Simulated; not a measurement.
# EuS (Fm-3m): single point with PBE

Aim: the single point of EuS with PBE.

All numbers are computed with an electronic-structure code; they aren't measurements. Logs are shortened: lines on timing, memory, paths and dates and some standing lists are left out, and cuts for length are marked.

**What was measured.**

“Crystal-field mediated electronic transitions of EuS up to 35 GPa”, 2022, pmc:8786971 reports, for a powder of EuS at 300 K: band gap 1.72 eV (optical).

The results are compared with them further down.

### 1 The structure

The structure is cubic, space group Fm-3m (No. 225). The conventional cell has a = 5.957 Å, b = 5.957 Å, c = 5.957 Å, α = 90.00°, β = 90.00°, γ = 90.00°. Eu (site symmetry m-3m) has 6 S at 2.98 Å as nearest neighbours. S (site symmetry m-3m) is surrounded by 6 Eu at 2.98 Å.

### 2 Single point, PBE, collinear spin, ferromagnetic start

The input, input.yaml:

```yaml
crystal:
  lattice:
    - [0.0, 2.9785, 2.9785]
    - [2.9785, 0.0, 2.9785]
    - [2.9785, 2.9785, 0.0]
  atoms:
    - { symbol: Eu, position: [0.0, 0.0, 0.0], spin: 7.0 }
    - { symbol: S, position: [0.5, 0.5, 0.5] }
hamiltonian:
  xc: pbe
  pseudopotentials: { kind: paw }
magnetization:
  spin_polarized: true
kpoints:
  mp_grid: { grid: [14, 14, 14] }
scf:
  occupations: { method: fermi_dirac, width: 0.05 }
output:
  forces: true
  stress: true
  eigenvalues: true
```

Potentials or basis: built-in PAW.

Run with:

```bash
$ dft run input.yaml --threads 2 --pin off --max-ram 5120MiB --backend cpu --events-out ev --progress --plain --runs-dir out
```

Standard output:

```text
Warning: RAYON_NUM_THREADS=2 ignored (pool sized by the plan → 2); use --threads N
Engine: dft, aarch64-unknown-linux-gnu
Pseudopotentials: kind: paw
Pseudopotential: Eu, paw, valence charge 17, recommended cutoff 420 eV (normal), Eu.paw
Pseudopotential: S, paw, valence charge 6, recommended cutoff 420 eV (normal), S.paw
Functional definition: PBE
  parameter kappa = 0.804
  parameter beta = 0.06672455060314922
  exchange = pbe_x(kappa = kappa, mu = beta*pi^2/3)
  correlation = pbe_c(beta = beta)
Crystal: 2 atoms, lattice volume = 52.847 Å³
Basis set: ecut = 420 eV, 1037 PW (Γ), exchange–correlation on 60×60×60 points (8 copies of the dense FFT grid, shifted against one another)
Bands: 19, of which v1, the nominal top of the filled ones, is band 12 counted from 1 (11 counted from 0)
Symmetry: 48 space group operations
Space group: Fm-3m (ITA 225), of the structure as read, at distance tolerance 3.8e-5 Å
Magnetic group: BNS 225.116 (UNI 1618), of the structure as read, at distance tolerance 3.8e-5 Å
k-points: 104 of 2744
Non-local potential: Eu, projectors of the file, l = 0: 3, l = 1: 2, l = 2: 2, l = 3: 3
Non-local potential: S, projectors of the file, l = 0: 2, l = 1: 2, l = 2: 2
PAW form: soft (Blöchl's): semilocal exchange-correlation on the pseudo side does not see the compensation charge
PAW one-centre angular grid: Eu, 590 points (default); XC on 64 Gauss nodes
PAW one-centre angular grid: S, 110 points (default); XC on 64 Gauss nodes
Initial density: superposition of atomic densities (chi_scale 0.1, normalization cell)
Starting moments: Σ|m| = 7 μB on 1 of 2 sites
Initial wavefunctions: pseudopotential atomic-orbital guess
Functional: x = pbe(κ = 0.804, μ = 0.2195149727645171), c = pbe(β = 0.06672455060314922)
SCF iter   1: F=—  HF=-9672.049754 eV  |F-HF|=—  |Δ(HF+E_count)|=         —  Δρ=3.96e-2 (↑3.96e-2 ↓2.34e-2)  dr2=9.83e-1  dr2_m=3.57e-1  M=6.811 μB ∫|m|=6.906 μB  β_m=0.30  ethr=3.10e-3  ⟨swp⟩=5.9  Hψ=18954  notcnv=0
Mixer restart at iter 1: flushing history
preconditioner: auto → Kerker (q_TF=auto, 2.375 Å⁻¹)  [metal: Δε(μ)=0.004 eV  Ē_g=12.008 eV  σ=0.050 eV  W_gap=0.02  n_scr=14 (ndim 8)  ℏωp=23.4 eV  f_vac=0.000  D(μ)=3.95/eV (n_scr^D=58)]
spin=Collinear: Kerker preconditioning applied to the charge; magnetization (m = ρ↑ − ρ↓) channel mixes plain (no charge-response kernel on spin).
SCF iter   2: F=—  HF=-9672.234632 eV  |F-HF|=—  |Δ(HF+E_count)|=   1.85e-1  Δρ=2.65e-2 (↑2.65e-2 ↓1.67e-2)  dr2=4.98e-1  dr2_m=1.63e-1  M=6.818 μB ∫|m|=6.917 μB  β_m=0.54  ethr=3.10e-3  ⟨swp⟩=2.4  Hψ=7437  notcnv=0  defer=234
SCF iter   3: F=—  HF=-9672.627010 eV  |F-HF|=—  |Δ(HF+E_count)|=   3.92e-1  Δρ=1.52e-2 (↑1.52e-2 ↓4.64e-3)  dr2=1.30e-1  dr2_m=3.19e-2  M=6.891 μB ∫|m|=7.007 μB  β_m=0.64  ethr=2.17e-3  ⟨swp⟩=2.9  Hψ=7487  notcnv=0  defer=243
SCF iter   4: F=—  HF=-9672.824704 eV  |F-HF|=—  |Δ(HF+E_count)|=         —  Δρ=6.54e-3 (↑6.54e-3 ↓2.64e-3)  dr2=4.95e-2  dr2_m=3.23e-3  M=6.939 μB ∫|m|=7.065 μB  β_m=0.64  ethr=5.64e-4  ⟨swp⟩=2.9  Hψ=9315  notcnv=0  defer=245
Mixer restart at iter 4: flushing history
SCF iter   5: F=—  HF=-9672.868071 eV  |F-HF|=—  |Δ(HF+E_count)|=   4.34e-2  Δρ=4.39e-3 (↑4.39e-3 ↓1.82e-3)  dr2=2.70e-2  dr2_m=1.29e-3  M=6.956 μB ∫|m|=7.083 μB  β_m=0.64  ethr=2.15e-4  ⟨swp⟩=3.0  Hψ=6880  notcnv=0  defer=244
SCF iter   6: F=—  HF=-9672.894970 eV  |F-HF|=—  |Δ(HF+E_count)|=   2.69e-2  Δρ=1.15e-3 (↑1.15e-3 ↓8.35e-4)  dr2=3.53e-3  dr2_m=5.27e-5  M=6.981 μB ∫|m|=7.111 μB  β_m=0.91  ethr=1.17e-4  ⟨swp⟩=3.3  Hψ=9471  notcnv=0  defer=251
SCF iter   7: F=—  HF=-9672.895883 eV  |F-HF|=—  |Δ(HF+E_count)|=   9.13e-4  Δρ=1.29e-3 (↑1.29e-3 ↓3.15e-4)  dr2=8.88e-4  dr2_m=1.66e-4  M=6.985 μB ∫|m|=7.115 μB  β_m=0.83  ethr=1.53e-5  ⟨swp⟩=2.5  Hψ=8046  notcnv=0  defer=255
SCF iter   8: F=—  HF=-9672.896169 eV  |F-HF|=—  |Δ(HF+E_count)|=   2.86e-4  Δρ=3.04e-4 (↑3.04e-4 ↓1.88e-4)  dr2=1.48e-4  dr2_m=8.24e-6  M=6.984 μB ∫|m|=7.115 μB  β_m=0.83  ethr=3.86e-6  ⟨swp⟩=2.2  Hψ=8169  notcnv=0  defer=252
SCF iter   9: F=—  HF=-9672.896225 eV  |F-HF|=—  |Δ(HF+E_count)|=   5.66e-5  Δρ=1.01e-4 (↑1.01e-4 ↓7.04e-5)  dr2=1.55e-5  dr2_m=8.85e-7  M=6.984 μB ∫|m|=7.115 μB  β_m=0.92  ethr=6.43e-7  ⟨swp⟩=2.6  Hψ=6258  notcnv=0  defer=252
SCF iter  10: F=—  HF=-9672.892950 eV  |F-HF|=—  |Δ(HF+E_count)|=   3.28e-3  Δρ=3.71e-5 (↑3.71e-5 ↓2.29e-5)  dr2=1.73e-6  dr2_m=9.52e-8  M=6.984 μB ∫|m|=7.115 μB  β_m=0.96  ethr=6.74e-8  ⟨swp⟩=2.4  Hψ=6365  notcnv=0  defer=252
SCF iter  11: F=—  HF=-9672.892952 eV  |F-HF|=—  |Δ(HF+E_count)|=   1.96e-6  Δρ=1.68e-5 (↑1.68e-5 ↓4.70e-6)  dr2=1.86e-7  dr2_m=3.46e-8  M=6.984 μB ∫|m|=7.115 μB  β_m=0.91  ethr=7.51e-9  ⟨swp⟩=2.0  Hψ=6252  notcnv=0  defer=252
SCF iter  12: F=—  HF=-9672.892952 eV  |F-HF|=—  |Δ(HF+E_count)|=   1.20e-7  Δρ=5.77e-6 (↑5.77e-6 ↓1.39e-6)  dr2=1.88e-8  dr2_m=3.89e-9  M=6.984 μB ∫|m|=7.115 μB  β_m=0.95  ethr=8.09e-10  ⟨swp⟩=2.0  Hψ=6055  notcnv=0  defer=252
SCF iter  13: F=-9672.892952 eV  HF=-9672.892952 eV  |F-HF|=9.09e-12  |Δ(HF+E_count)|=   1.53e-8  Δρ=2.57e-7 (↑2.57e-7 ↓2.09e-7)  dr2=1.78e-10  dr2_m=1.31e-12  M=6.984 μB ∫|m|=7.115 μB  ethr=8.19e-11  ⟨swp⟩=5.4  Hψ=15875  notcnv=0
SCF 1 converged in 13 iterations: F = -9672.892952 eV  dr2 = 1.78e-10
SCF converged after 13 iterations
Magnetization: 6.9840 μB (14.9920 up, 8.0080 down)
Absolute magnetization: 7.1153 μB (∫|ρ↑−ρ↓|, with the PAW one-centre terms)
Spin contamination: 0.0109 ħ² per cell (⟨S²⟩ above its minimum at these occupations)
Per-site moments (μB) at R_I (Å): [(6.759049458740725, 1.22863125), (-0.059174297315459146, 1.22863125)]
Free energy (F): -9672.892952 eV
Harris-Foulkes:  -9672.892952 eV  (|F-HF|=9.09e-12)
Internal energy: -9672.882557 eV  (E = F + TS)
E sigma→0 (E₀):  -9672.887755 eV
Entropy (-TS):   -0.010395 eV (-5.198 meV/atom)
Fermi energy:    10.339280 eV
--- Per-component energies (eV) ---
  E_band       = -7.797521
  E_kinetic    = 460.225197
  E_local      = -2149.578258  (includes V_loc(G=0)·N_el)
  E_nonlocal   = 499.253776
  E_hartree    = 850.168007
  E_xc         = -276.264603
  E_vxc        = -292.798545  (∫ρ·V_xc dr)
  E_paw        = -6987.041996  (= ΣΔE_a)
  E_vpaw       = -225.235937  (= ΣTr[D̂ρ^β])
  E_aug_tail   = 0.000002  (compensation charges beyond the density's cutoff)
  E_ewald      = -2069.644683
  E_smearing   = -0.010395  (= −TS)
  E_closure    = 0.000000  (closes the sum)
  Σ components = -9672.892952   (vs F -9672.892952, Δ=0.00e0)
--- Forces (eV/Å), atoms counted from 1 ---
  atom   1  Eu    -0.00000000     0.00000000    -0.00000000
  atom   2  S      0.00000000    -0.00000000    -0.00000000
  max |Σ_I F_I| component: 3.73e-30 eV/Å
--- Stress (GPa, compression-positive) ---
       -2.493041       0.000000      -0.000000
        0.000000      -2.493041      -0.000000
       -0.000000       0.000000      -2.493041
  P = ⅓ Tr σ = -2.4930 GPa (-24.930 kbar)
--- Band table (eV; the first three rows and the last of 208) ---
  k-point 0 ↑: bands = ["-31.1333", "-9.8353", "-9.8353", "-9.8353", "-3.1210", "7.5776", "7.5776", "7.5776", "9.8980", "10.0558", "10.0558", "10.0558", "10.3739", "10.3739", "10.3739", "11.1715", "11.4332", "11.4332", "11.4332"]
  k-point 1 ↑: bands = ["-31.1326", "-9.8528", "-9.8365", "-9.8365", "-3.0812", "7.3768", "7.5077", "7.5077", "9.8956", "10.0451", "10.0451", "10.0561", "10.2865", "10.3174", "10.3174", "11.3598", "11.5360", "11.5360", "11.5955"]
  k-point 2 ↑: bands = ["-31.1308", "-9.9012", "-9.8400", "-9.8400", "-2.9689", "6.8956", "7.3245", "7.3245", "9.8887", "10.0189", "10.0189", "10.0567", "10.1743", "10.2128", "10.2128", "11.5040", "11.8071", "11.8071", "12.2433"]
  k-point 103 ↓: bands = ["-28.0378", "-7.7589", "-7.7161", "-7.6985", "-2.5483", "6.4373", "6.7419", "6.8846", "12.0593", "13.0971", "14.4428", "14.5526", "14.5752", "14.5965", "14.7370", "14.9462", "14.9897", "15.0389", "15.4221"]
```

It took 10 s on 2 threads of Arm Neoverse V1, shared host; peak memory 0.49 GiB.

Results:

```yaml
Free_energy: -9672.8930 eV
Pressure: -2.5 GPa
Band_gap_on_the_k_mesh: none (metal or under the smearing width)
Net_moment: 6.98 μB per cell
Absolute_moment: 7.12 μB per cell
Site_moments: Eu +6.76; S -0.06 μB
```

Caveat: spin-orbit coupling is left out, which moves the levels of the heavy elements; a cell with one magnetic atom can't hold antiferromagnetic order, which such compounds often take; without U or exact exchange the f levels are misplaced, which can close gaps and shift moments and volumes. The state reached can hang on the start; a lower one may exist.

### 3 Against experiment

Step 2. A measured gap of EuS is 1.72 eV (optical; 300 K; powder; “Crystal-field mediated electronic transitions of EuS up to 35 GPa”, 2022, pmc:8786971); the calculated 0.00 eV misses it by -1.72 eV. So large a miss can be the level of theory's own, or it may mean another phase, state or a wrong row. Spin-orbit coupling on Eu is left out. The value is that of PBE on a finite k mesh, which can miss the band edges, without temperature or zero-point motion. Semilocal functionals fall short of measured gaps as a rule. The run's magnetic order (collinear spin, ferromagnetic start) needn't be the measured crystal's.
